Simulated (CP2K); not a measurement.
Crystal: ZrSnTe.

```
CELL_PARAMETERS angstrom
4.09708 0.00000 0.00000
0.00000 4.09708 0.00000
0.00000 0.00000 8.78584
ATOMIC_POSITIONS crystal
Te 0.00000 0.50000 0.38059
Te 0.50000 0.00000 0.61941
Sn 0.50000 0.50000 0.00000
Sn 0.00000 0.00000 0.00000
Zr 0.00000 0.50000 0.73643
Zr 0.50000 0.00000 0.26357
```

The cell comes from a database or a generator and needn't be the stable form of this composition.

- Program: CP2K 2026.2
- Task: relaxation of cell and atoms
- Functional: LDA
- Potentials or basis: GTH_POTENTIALS Te GTH-PADE-q6, Sn GTH-PADE-q4, Zr GTH-PADE-q12; TZVP-MOLOPT-PBE-GTH basis
- Density cutoff: 6123 eV
- k mesh: 5 × 5 × 3
- Occupations: fermi-dirac, width 0.0259 eV
- Spin: no spin polarisation

At the start: pressure -5.5 GPa; volume 24.58 Å³/atom.

Task: Where does the relaxation end?

Result: Over 14 steps the energy falls by 28.0 meV/atom and the volume is 23.05 Å³/atom (-6.2 %); space group P4/nmm (No. 129, to 0.05 Å).

The path:
```tsv
step	energy change (eV)	largest force (eV/Å)	volume (Å³)
1	0.0000	0.0701	147.48
2	-0.0338	0.0714	146.46
3	-0.1519	0.0933	138.20
4	-0.1547	0.0785	139.20
5	-0.1555	0.0678	139.21
6	-0.1619	0.1198	138.81
7	-0.1625	0.1164	138.74
8	-0.1673	0.0852	138.16
9	-0.1676	0.0536	138.25
10	-0.1678	0.0412	138.34
11	-0.1679	0.0380	138.37
12	-0.1680	0.0188	138.36
13	-0.1681	0.0046	138.32
14	-0.1681	0.0046	138.32
```

Final structure:
```xyz
6
Lattice="4.0051 0.0000 0.0000 0.0000 4.0051 0.0000 0.0000 0.0000 8.6229" Properties=species:S:1:pos:R:3 pbc="T T T"
Te    0.0000    2.0025    3.2947
Te    2.0025    0.0000    5.3282
Sn    2.0025    2.0025    0.0000
Sn    0.0000    0.0000    0.0000
Zr    0.0000    2.0025    6.3489
Zr    2.0025    0.0000    2.2740
```

Caveat: with these potentials and basis sets, volumes of gold and of layered tellurides can stand 1.5 % and more from those of plane-wave programs; the basis of atomic orbitals isn't converged, which shifts pressures, moduli and gaps.

Timing: the LDA cell relaxation behind this (6 atoms in its input) took 4.3 min on 3 MPI ranks of Arm Neoverse V2. Launch command: `OMP_NUM_THREADS=1 mpirun -n 3 cp2k.psmp -i zrsnte_vcrelax.inp -o zrsnte_vcrelax.out`. The host was shared, so the time is rough.
